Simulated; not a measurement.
# LaTaN2O (C2/m): the equilibrium volume

At what volume is LaTaN2O (C2/m) free of pressure?

Computed with an electronic-structure code (DFT PBE, scalar-relativistic, plane waves, PAW, unless a step's input says otherwise).

### Step 1. The structure to begin with

Symmetry: C2/m, No. 12, monoclinic system. The conventional cell has a = 7.993 Å, b = 8.098 Å, c = 5.754 Å, α = 90.00°, β = 133.64°, γ = 90.00°. Around La (site symmetry m) lie 4 N at 2.48 to 2.72 Å and 2 O at 2.61 Å. Around N (site symmetry 2) lie 2 Ta at 2.09 Å and 2 La at 2.72 Å. N (site symmetry m) has 2 Ta at 2.08 Å and 2 La at 2.48 to 2.64 Å as nearest neighbours. O (site symmetry 2) is surrounded by 2 Ta at 2.06 Å and 2 La at 2.61 Å. Ta (site symmetry -1) is surrounded by 2 O at 2.06 Å and 4 N at 2.08 to 2.09 Å.

Structure file:

```
La N O Ta
1.0
     3.99669   -4.04881    0.00000
     3.99669    4.04881    0.00000
    -3.97082    0.00000    4.16385
La N O Ta
2 4 2 2
Direct
  0.24957 0.24957 0.50691
  0.75043 0.75043 0.49309
  0.23120 0.76880 0.50000
  0.32555 0.32555 0.03148
  0.76880 0.23120 0.50000
  0.67445 0.67445 0.96852
  0.81089 0.18911 0.00000
  0.18911 0.81089 0.00000
  0.00000 0.50000 0.00000
  0.50000 0.00000 0.00000
```

### Step 2. The first run (PBE, 4×4×4 mesh)

File input.yaml:

```yaml
crystal:
  lattice:
    - [3.99668536, -4.04880595, 0.0]
    - [3.99668536, 4.04880595, 0.0]
    - [-3.9708187, 0.0, 4.16385391]
  atoms:
    - { symbol: La, position: [0.249566, 0.249566, 0.506906] }
    - { symbol: La, position: [0.750434, 0.750434, 0.493094] }
    - { symbol: "N", position: [0.2312, 0.7688, 0.5] }
    - { symbol: "N", position: [0.325549, 0.325549, 0.031479] }
    - { symbol: "N", position: [0.7688, 0.2312, 0.5] }
    - { symbol: "N", position: [0.674451, 0.674451, 0.968521] }
    - { symbol: O, position: [0.810894, 0.189106, 0.0] }
    - { symbol: O, position: [0.189106, 0.810894, 0.0] }
    - { symbol: Ta, position: [0.0, 0.5, 0.0] }
    - { symbol: Ta, position: [0.5, 0.0, 0.0] }
basis:
  ecutwfc: 420
kpoints:
  mp_grid: { grid: [4, 4, 4] }
hamiltonian:
  xc: pbe
scf:
  occupations: { method: gaussian, width: 0.1 }
output:
  forces: true
  stress: true
  eigenvalues: true
```

On the command line:

```sh
$ dft run input.yaml --threads 8 --pin off --max-ram 14336MiB --backend cpu --events-out ev --progress --plain --runs-dir out
```

The program printed (excerpt; [...] marks lines left out):

```text
Warning: RAYON_NUM_THREADS=8 ignored (pool sized by the plan → 8); use --threads N
[...]
Pseudopotentials: kind: paw
Pseudopotential: La, paw, valence charge 11, recommended cutoff 420 eV (normal), La.paw
Pseudopotential: N, paw, valence charge 5, recommended cutoff 420 eV (normal), N.paw
Pseudopotential: O, paw, valence charge 6, recommended cutoff 420 eV (normal), O.paw
Pseudopotential: Ta, paw, valence charge 13, recommended cutoff 420 eV (normal), Ta.paw
Functional definition: PBE
[...]
Crystal: 10 atoms, lattice volume = 134.757 Å³
Basis set: ecut = 420 eV, 2657 PW (Γ), exchange–correlation on 80×80×80 points (8 copies of the dense FFT grid, shifted against one another)
Bands: 50, of which v1, the nominal top of the filled ones, is band 40 counted from 1 (39 counted from 0)
Symmetry: 4 space group operations
Space group: C2/m (ITA 12), of the structure as read, at distance tolerance 5.1e-5 Å
k-points: 24 of 64
[...]
SCF iter   1: F=—  HF=-35049.820764 eV  |F-HF|=—  |Δ(HF+E_count)|=         —  Δρ=6.01e-3  dr2=6.26e-2  ethr=1.77e-3  ⟨swp⟩=5.1  Hψ=4753  notcnv=0
[...]
SCF iter   7: F=-35049.809870 eV  HF=-35049.809870 eV  |F-HF|=1.03e-9  |Δ(HF+E_count)|=   2.52e-7  Δρ=5.11e-6  dr2=4.28e-8  ethr=1.25e-10  ⟨swp⟩=13.4  Hψ=6862  notcnv=0
[...]
SCF converged after 7 iterations
Free energy (F): -35049.809870 eV
[...]
E sigma→0 (E₀):  -35049.809870 eV
Fermi energy:    13.810463 eV
[...]
--- Forces (eV/Å), atoms counted from 1 ---
  atom   1  La     0.00139635     0.00000000     0.02578267
  atom   2  La    -0.00139635    -0.00000000    -0.02578267
  atom   3  N      0.00000000    -0.07818208    -0.00000000
  atom   4  N     -0.03270682     0.00000000    -0.07435028
  atom   5  N     -0.00000000     0.07818208     0.00000000
  atom   6  N      0.03270682    -0.00000000     0.07435028
  atom   7  O     -0.00000000     0.03121240     0.00000000
  atom   8  O      0.00000000    -0.03121240    -0.00000000
[...]
--- Stress (GPa, compression-positive) ---
       -2.538529       0.000000      -0.098265
        0.000000      -2.552846      -0.000000
       -0.098265      -0.000000      -2.732598
  P = ⅓ Tr σ = -2.6080 GPa (-26.080 kbar)
--- Band table (eV; the first three rows and the last of 24) ---
[...]
```

Run time: 1.9 s. Hardware: 8 threads of Arm Neoverse V1, shared host; peak memory 0.75 GiB.

Result: volume 13.476 Å³/atom, pressure -2.61 GPa, gap on the mesh 0.71 eV.

(Continued in part 2 of 2.)
